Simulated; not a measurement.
# PbI2, space group P-3m1: a relaxation driven by ASE

Computed with the DFT code, driven from Python.

Script `pbi2.py`:
```python
import warnings

import dft as az
from ase import Atoms
from ase.calculators.calculator import Calculator, all_changes
from ase.optimize import BFGS
import numpy as np


class DFT(Calculator):
    implemented_properties = ["energy", "free_energy", "forces"]

    def calculate(self, atoms=None, properties=("energy",), system_changes=all_changes):
        super().calculate(atoms, properties, system_changes)
        bare = self.atoms.copy()
        bare.set_constraint()
        bare.set_momenta(None)
        job = (
            az.Crystal.from_ase(bare).calculation()
            .pseudopotentials("paw")
            .kpoints(6, 6, 2)
            .occupations("Fixed")
            .functional("pbe")
            .basis(550)
            .forces()
        )
        report = job.run(threads=1, pin="off").report
        self.results["free_energy"] = report["lagrangian_ev"]
        self.results["energy"] = report.get("lagrangian_sigma0_ev", report["lagrangian_ev"])
        self.results["forces"] = np.array(report["forces_ev_ang"])

warnings.simplefilter("ignore")
atoms = Atoms(
    ["Pb", "I", "I"],
    cell=[(4.555, 0.0, 0.0), (-2.2775, 3.944746, 0.0), (0.0, 0.0, 6.977)],
    scaled_positions=[
        (0.0, 0.0, 0.0),
        (1 / 3, 2 / 3, 0.265),
        (2 / 3, 1 / 3, 0.735),
    ],
    pbc=True,
)
atoms.rattle(0.04, seed=61)
atoms.calc = DFT()
before = atoms.get_potential_energy(), atoms.get_volume()
optimiser = BFGS(atoms, logfile=None)


def tell():
    fmax = np.linalg.norm(atoms.get_forces(), axis=1).max()
    print(f"step {optimiser.nsteps:2d}  E = {atoms.get_potential_energy():.5f} eV  fmax = {fmax:.4f}  V = {atoms.get_volume():.3f} A^3")


optimiser.attach(tell)
met = optimiser.run(fmax=0.03, steps=12)
print("threshold met:", bool(met), " energy gained:", round(before[0] - atoms.get_potential_energy(), 5), "eV")
print("cell lengths and angles:", np.round(atoms.cell.cellpar(), 3))
print(np.round(atoms.get_scaled_positions(), 4))
```

```console
$ python pbi2.py
step  0  E = -26934.17669 eV  fmax = 0.2277  V = 125.365 A^3
step  1  E = -26934.17794 eV  fmax = 0.2132  V = 125.365 A^3
step  2  E = -26934.18803 eV  fmax = 0.0678  V = 125.365 A^3
step  3  E = -26934.18824 eV  fmax = 0.0684  V = 125.365 A^3
step  4  E = -26934.18860 eV  fmax = 0.0585  V = 125.365 A^3
step  5  E = -26934.18893 eV  fmax = 0.0440  V = 125.365 A^3
step  6  E = -26934.18911 eV  fmax = 0.0258  V = 125.365 A^3
threshold met: True  energy gained: 0.01242 eV
cell lengths and angles: [  4.555   4.555   6.977  90.     90.    120.   ]
[[0.9976 0.9986 0.0011]
 [0.3311 0.6641 0.2728]
 [0.6644 0.3308 0.7296]]
```

Caveats:
- Total energies depend on the potentials; only differences at equal settings carry meaning. A total without «per atom» is that of the whole cell that was run.
- Spin-orbit coupling, which matters for elements this heavy, is left out.
- The structure is a deposited one; some such entries were measured under pressure or heat, so a shift against it needn't be the functional's error alone.
- Run time: 86 s on 1 thread of Arm Neoverse V1, with other jobs on the host, peak memory 0.57 GiB.
